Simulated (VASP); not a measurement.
Runs of VASP 6.6.1 on MgF2. The structure is cubic, space group Pa-3 (No. 205). Conventional cell: a = 4.761 Å, b = 4.761 Å, c = 4.761 Å, α = 90.00°, β = 90.00°, γ = 90.00°. Mg (site symmetry -3) is surrounded by 6 F at 1.95 Å. Around F (site symmetry 3) lie 3 Mg at 1.95 Å. The cell comes from a database or a generator and needn't be the stable form of this composition.

```csv
task,level,cell,gap on the mesh (eV),pressure (GPa),largest force (eV/Å)
electric field gradients,r2SCAN,as given,8.87,(a),0.03
electric field gradients,PBE,as given,7.89,20.9,0.01
relaxation of the atoms,PBE,atoms relaxed from: ions relaxed at fixed cell,7.89,21.0,0.01
single point,PBE,ions relaxed at fixed cell,7.89,20.9,0.01
```

Alike in all rows: potentials or basis VASP PAW PBE potentials, release 64 (Mg, F); no spin polarisation; k mesh 4 × 4 × 4; cutoff (eV) 520; smearing fermi-dirac 0.02 eV.

Question: Fill in the values left out.

Answer: (a) 14.3.

Caveats: so large a pressure means that the cell lies far from this level's equilibrium, or that cutoff or potentials fall short (some runs); the PAW data sets were made with another functional, which shifts forces and pressure a little (some runs); the relaxation stopped at its first step, so nothing moved (some runs).

Cost: 4 timed runs behind this (inputs of 12 atoms) needed 27 s to 2.4 min of wall time each, on one MPI rank of Intel Xeon 6975P-C (Granite Rapids). Of these: PBE single point, 27 s; PBE relaxation, 28 s. Launch command: `mpirun -np 1 vasp_std > vasp.out`. This isn't a like-for-like benchmark. The hosts were shared with other jobs, which can slow a run.
